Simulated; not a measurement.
Input for the unnamed code (plane-wave DFT, PAW):

```yaml
crystal:
  lattice:
    - [4.053694736, 0.0, 0.0]
    - [0.0, 4.3814524176, 0.0]
    - [0.0, 0.0, 31.8697279488]
  atoms:
    - { symbol: Sn, position: [0.75, 0.6173983957, 0.4537672328] }
    - { symbol: S, position: [0.25, 0.0190195062, 0.4659047222] }
    - { symbol: S, position: [0.75, 0.5190195062, 0.5340952778] }
    - { symbol: Sn, position: [0.25, 0.1173983957, 0.5462327672] }
  periodic: [true, true, false]
basis:
  ecutwfc: 420
kpoints:
  mp_grid: { grid: [6, 4, 1] }
  band_path:
    path:
      - [0, 0, 0]
      - [0.5, 0, 0]
      - [0.5, 0.5, 0]
      - [0, 0.5, 0]
      - [0, 0, 0]
      - [0.5, 0.5, 0]
    npoints: 3
hamiltonian:
  xc: hse06
  dispersion: d3bj
scf:
  occupations: { method: gaussian, width: 0.02 }
output:
  forces: true
  stress: true
  eigenvalues: true
  populations: true
```

Command:
```bash
dft run input.yaml --threads 2 --pin off --max-ram 5120MiB --backend cpu --events-out ev --progress --plain --runs-dir out
```

Method: unnamed code, DFT HSE06+D3(BJ), scalar-relativistic, plane waves, PAW.

Abridged output:

```
Warning: output.stress: scf.convergence.dr2_threshold = 1e-7 eV (the SCF's general default) is looser than the 4e-10 eV advised for a printed stress (1e-10 eV for each atom of the cell: 4). ...
Warning: output.stress: scf.exx.energy_threshold = 1e-6 eV is looser than the 4e-8 eV advised for a stress under a hybrid functional (1e-8 eV for each atom of the cell: 4). ...
Pseudopotentials: kind: paw
Pseudopotential: Sn, paw, valence charge 14, recommended cutoff 420 eV (normal)
Pseudopotential: S, paw, valence charge 6, recommended cutoff 420 eV (normal)
Functional definition: HSE06
Crystal: 4 atoms, lattice volume = 566.040 Å³
Basis set: ecut = 420 eV, 10993 PW (Γ), exchange–correlation on 60×60×432 points (8 copies of the dense FFT grid, shifted against one another)
Bands: 24, of which v1, the nominal top of the filled ones, is band 20 counted from 1 (19 counted from 0)
Symmetry: 4 space group operations
Space group: Pmn21 (ITA 31), of the structure as read, at distance tolerance 8.3e-5 Å
k-points: 12 of 24 (time reversal used)
Initial density: superposition of atomic densities (neutral atoms: chi_scale 0, normalization atom), corrected by the library's trained network
Initial wavefunctions: pseudopotential atomic-orbital guess
Functional: x = pbe(κ = 0.804, μ = 0.21951497), c = pbe(β = 0.06672455), warm-up for x = pbe(κ = 0.804, μ = 0.21951497) + 0.25 (exact − pbe) at short range (hse, ω = 0.20786987 Å⁻¹), c = pbe(β = 0.06672455); HSE06 as pw.x's `hse` composes it (authors' and Libxc's form: `xc: wpbeh`)
SCF iter   1: F=—  HF=-13855.253532 eV  |F-HF|=—  |Δ(HF+E_count)|=         —  Δρ=1.12e-3  dr2=1.90e-2  ethr=1.77e-3  ⟨swp⟩=9.1  Hψ=1322  notcnv=0
SCF iter   2: F=—  HF=-13855.259732 eV  |F-HF|=—  |Δ(HF+E_count)|=   6.20e-3  Δρ=8.18e-4  dr2=1.51e-2  ethr=4.74e-5  ⟨swp⟩=6.4  Hψ=1104  notcnv=0  defer=16
SCF iter   3: F=—  HF=-13855.256272 eV  |F-HF|=—  |Δ(HF+E_count)|=   3.46e-3  Δρ=2.55e-4  dr2=3.38e-4  ethr=8.68e-7  ⟨swp⟩=4.8  Hψ=1555  notcnv=0  defer=2
SCF iter   4: F=-13855.256601 eV  HF=-13855.256580 eV  |F-HF|=2.09e-5  |Δ(HF+E_count)|=   3.08e-4  Δρ=9.54e-5  dr2=7.85e-5  ethr=8.45e-7  ⟨swp⟩=3.7  Hψ=670  notcnv=0  defer=2
SCF 1 stopped early in 4 iterations: F = -13855.256601 eV  dr2 = 7.85e-5
Initial density: handed on by an earlier stage of this run
Initial wavefunctions: those handed on with the density
Functional: x = pbe(κ = 0.804, μ = 0.21951497) + 0.25 (exact − pbe) at short range (hse, ω = 0.20786987 Å⁻¹), c = pbe(β = 0.06672455); HSE06 as pw.x's `hse` composes it (authors' and Libxc's form: `xc: wpbeh`)
Exchange kernel: α = 0.2500, screened, ω = 0.2079 Å⁻¹, Wigner–Seitz truncation, v(0) = 1044.9467 eV·Å³, q-mesh 6×4×1, nearest image of the exchange supercell L = 17.53 Å, pair-density grid 20×20×135, without the augmentation charges, whose exchange is taken in its separable form by FFT convolution over the k-point mesh (sized by the pseudopotential files, 30×30×216 at the most)
Frozen-core exchange: fock
SCF iter   1: F=—  HF=-13864.383155 eV  |F-HF|=—  |Δ(HF+E_count)|=         —  Δρ=2.21e-3  dr2=2.25e-2  ethr=1.96e-6  ⟨swp⟩=11.6  Hψ=1601  notcnv=0
SCF iter   2: F=—  HF=-13864.375788 eV  |F-HF|=—  |Δ(HF+E_count)|=   7.37e-3  Δρ=8.57e-4  dr2=4.00e-3  ethr=1.96e-6  ⟨swp⟩=4.5  Hψ=1090  notcnv=0
SCF iter   3: F=—  HF=-13864.387155 eV  |F-HF|=—  |Δ(HF+E_count)|=   1.14e-2  Δρ=5.04e-4  dr2=1.78e-3  ethr=1.96e-6  ⟨swp⟩=5.2  Hψ=1022  notcnv=0
SCF iter   4: F=—  HF=-13864.386603 eV  |F-HF|=—  |Δ(HF+E_count)|=   5.52e-4  Δρ=6.10e-5  dr2=6.28e-5  ethr=1.96e-6  ⟨swp⟩=4.0  Hψ=689  notcnv=0
SCF iter   5: F=—  HF=-13864.386888 eV  |F-HF|=—  |Δ(HF+E_count)|=   2.85e-4  Δρ=7.45e-5  dr2=3.79e-5  ethr=5.73e-8  ⟨swp⟩=5.2  Hψ=1085  notcnv=0
SCF iter   6: F=-13864.386877 eV  HF=-13864.386878 eV  |F-HF|=9.09e-7  |Δ(HF+E_count)|=   1.02e-5  Δρ=1.19e-5  dr2=2.97e-6  ethr=5.73e-8  ⟨swp⟩=3.4  Hψ=652  notcnv=0
SCF 2 stopped early in 6 iterations: F = -13864.386877 eV  dr2 = 2.97e-6
  Residual-converged pass: ⟨swp⟩=6.2  Hψ=1168  notcnv=0  max |occ|·‖R‖ = 6.3e-6 eV (tolerance 6.7e-6 eV) dr2=3.13e-6  dr2_onsite=7.97e-8  max |Δocc| = 0.0e0
hybrid outer 1: dexx = +1.332e-2 eV, tail = 1.07e-4 eV
Exchange kernel: α = 0.2500, screened, ω = 0.2079 Å⁻¹, Wigner–Seitz truncation, v(0) = 1044.9467 eV·Å³, q-mesh 6×4×1, nearest image of the exchange supercell L = 17.53 Å, pair-density grid 20×20×135, without the augmentation charges, whose exchange is taken in its separable form by FFT convolution over the k-point mesh (sized by the pseudopotential files, 30×30×216 at the most)
Frozen-core exchange: fock
SCF iter   1: F=—  HF=-13864.386230 eV  |F-HF|=—  |Δ(HF+E_count)|=         —  Δρ=1.34e-5  dr2=1.04e-6  ethr=1.34e-6  ⟨swp⟩=5.2  Hψ=693  notcnv=0
SCF iter   2: F=—  HF=-13864.386237 eV  |F-HF|=—  |Δ(HF+E_count)|=   7.32e-6  Δρ=1.17e-5  dr2=1.02e-6  ethr=2.12e-9  ⟨swp⟩=5.7  Hψ=1115  notcnv=0
SCF iter   3: F=—  HF=-13864.386237 eV  |F-HF|=—  |Δ(HF+E_count)|=   3.17e-7  Δρ=4.18e-6  dr2=1.39e-7  ethr=2.12e-9  ⟨swp⟩=3.4  Hψ=629  notcnv=0
SCF iter   4: F=—  HF=-13864.386238 eV  |F-HF|=—  |Δ(HF+E_count)|=   4.57e-7  Δρ=2.12e-6  dr2=4.41e-8  ethr=1.16e-10  ⟨swp⟩=5.4  Hψ=1021  notcnv=0  defer=1
SCF iter   5: F=—  HF=-13864.386238 eV  |F-HF|=—  |Δ(HF+E_count)|=   9.08e-9  Δρ=3.88e-7  dr2=4.69e-9  ethr=8.85e-11  ⟨swp⟩=4.0  Hψ=638  notcnv=0
SCF iter   6: F=-13864.386238 eV  HF=-13864.386238 eV  |F-HF|=1.29e-9  |Δ(HF+E_count)|=   1.29e-8  Δρ=4.28e-7  dr2=1.90e-9  ethr=7.59e-12  ⟨swp⟩=5.6  Hψ=929  notcnv=0  defer=1
SCF 3 converged in 6 iterations: F = -13864.386238 eV  dr2 = 1.90e-9
  Residual-converged pass: ⟨swp⟩=4.1  Hψ=767  notcnv=0  max |occ|·‖R‖ = 6.2e-7 eV (tolerance 6.3e-7 eV) dr2=1.91e-9  dr2_onsite=6.44e-11  max |Δocc| = 0.0e0
hybrid outer 2: dexx = +2.046e-6 eV, tail = 6.19e-8 eV, Δε = 3.62e-3 eV (about 1.33e-4 eV left of the loop's levels), ΔF = 1.56e-2 eV/Å (tail 3.16e-3)
Exchange kernel: α = 0.2500, screened, ω = 0.2079 Å⁻¹, Wigner–Seitz truncation, v(0) = 1044.9467 eV·Å³, q-mesh 6×4×1, nearest image of the exchange supercell L = 17.53 Å, pair-density grid 20×20×135, without the augmentation charges, whose exchange is taken in its separable form by FFT convolution over the k-point mesh (sized by the pseudopotential files, 30×30×216 at the most)
Frozen-core exchange: fock
SCF iter   1: F=—  HF=-13864.386237 eV  |F-HF|=—  |Δ(HF+E_count)|=         —  Δρ=4.66e-7  dr2=1.89e-9  ethr=7.73e-10  ⟨swp⟩=7.4  Hψ=815  notcnv=0
SCF iter   2: F=-13864.386237 eV  HF=-13864.386237 eV  |F-HF|=2.18e-11  |Δ(HF+E_count)|=  1.07e-10  Δρ=1.55e-7  dr2=7.54e-10  ethr=3.09e-12  ⟨swp⟩=4.2  Hψ=835  notcnv=0
SCF 4 converged in 2 iterations: F = -13864.386237 eV  dr2 = 7.54e-10
  Residual-converged pass: ⟨swp⟩=4.0  Hψ=749  notcnv=0  max |occ|·‖R‖ = 7.3e-7 eV (tolerance 8.1e-7 eV) dr2=7.57e-10  dr2_onsite=1.39e-11  max |Δocc| = 0.0e0
hybrid outer 3: dexx = +2.416e-9 eV, tail = 1.62e-9 eV, Δε = 2.14e-5 eV (about 3.84e-6 eV left of the loop's levels), ΔF = 2.17e-4 eV/Å (tail 4.28e-4)
hybrid SCF converged: 3 outer / 14 inner (+4 warm-up), last move |dexx| = 2.42e-9 eV, tail = 1.62e-9 eV
Stability not checked: this state was not tested for a lower state beside it, because the functional holds exact exchange (a hybrid, or Hartree-Fock), whose exchange loop this test does not read (fock_operator; see scf.lower_state_search)
Free energy (F): -13864.386237 eV
Frozen-core exchange: fock
Harris-Foulkes:  -13864.386237 eV  (|F-HF|=2.18e-11)
Internal energy: -13864.386237 eV  (E = F + TS)
E sigma→0 (E₀):  -13864.386237 eV
Fermi energy:    -3.958195 eV
--- Per-component energies (eV) ---
  E_band       = -771.466634
  E_kinetic    = 579.966977
  E_local      = -53620.972009  (includes V_loc(G=0)·N_el)
  E_nonlocal   = -10.657096
  E_hartree    = 26713.206969
  E_xc         = -756.550980
  E_vxc        = -293.072232  (∫ρ·V_xc dr)
  E_exx        = -94.667667  (= α·E_x^exact, valence–valence)
  E_paw        = -9585.538900  (= ΣΔE_a)
  E_vpaw       = -663.811412  (= ΣTr[D̂ρ^β])
  E_aug_tail   = 0.000002  (compensation charges beyond the density's cutoff)
  E_ewald      = 22911.557774
  E_disp       = -1.062357  (pairwise vdW)
  E_core_change = 0.331049  (= ΣΔE_core)
  E_smearing   =  0.000000  (= −TS)
--- Forces (eV/Å), atoms counted from 1 ---
  atom   1  Sn     0.00000000     0.12973193     0.20793452
  atom   2  S      0.00000000    -0.12974792     0.18866929
  atom   3  S      0.00000000    -0.12974792    -0.18866929
  atom   4  Sn     0.00000000     0.12973193    -0.20793452
--- 2D stress c σ (N/m, compression-positive) ---
       -0.795328       0.000000       0.000000
        0.000000      -0.628184       0.000000
        0.000000       0.000000       0.000000
  P = ½ c Tr σ = -0.7118 N/m
--- Band table (eV; the first three rows and the last of 12) ---
  k-point 0: bands = ["-28.0875", "-28.0765", "-28.0755", "-28.0704", "-28.0445", "-28.0195", "-27.9985", "-27.9860", "-27.9859", "-27.9748", "-19.6923", "-18.1415", "-12.0367", "-9.6216", "-9.1157", "-8.4781", "-8.3366", "-6.9273", "-6.8394", "-5.1981", "-2.7183", "-1.1277", "-0.7475", "-0.3915"]
  k-point 1: bands = ["-28.0847", "-28.0783", "-28.0755", "-28.0741", "-28.0369", "-28.0199", "-27.9964", "-27.9876", "-27.9849", "-27.9771", "-19.4069", "-18.2466", "-12.5421", "-11.0716", "-8.5601", "-7.9768", "-7.7011", "-6.8740", "-5.7103", "-5.6414", "-2.1134", "-2.0985", "-1.0680", "-0.7191"]
  k-point 2: bands = ["-28.0790", "-28.0790", "-28.0789", "-28.0789", "-28.0248", "-28.0248", "-27.9918", "-27.9918", "-27.9815", "-27.9815", "-18.7428", "-18.7428", "-12.4530", "-12.4530", "-7.6228", "-7.6228", "-7.2105", "-7.2105", "-5.4765", "-5.4765", "-2.4292", "-2.4292", "-1.0055", "-1.0055"]
  k-point 11: bands = ["-28.1020", "-28.1020", "-28.0553", "-28.0553", "-28.0241", "-28.0241", "-27.9984", "-27.9984", "-27.9748", "-27.9748", "-18.2751", "-18.2751", "-11.8751", "-11.8751", "-9.5744", "-9.5744", "-8.5500", "-8.5500", "-6.5819", "-6.5819", "-0.8443", "-0.8443", "0.0268", "0.0268"]
  the weakly bound empty levels are not read free of the cell's end (exact_exchange)
--- Löwdin populations: 4 sites ---
  site symbol q [e]
     0     Sn     13.4814
     1      S      6.4444
     2      S      6.4444
     3     Sn     13.4814
  spilling = 0.003707 (of n_electrons = 40.000000)
```

The calculation finished and met its thresholds.

It took 12 min on 2 threads of Arm Neoverse V2, with other jobs on the host, peak memory 3 GiB.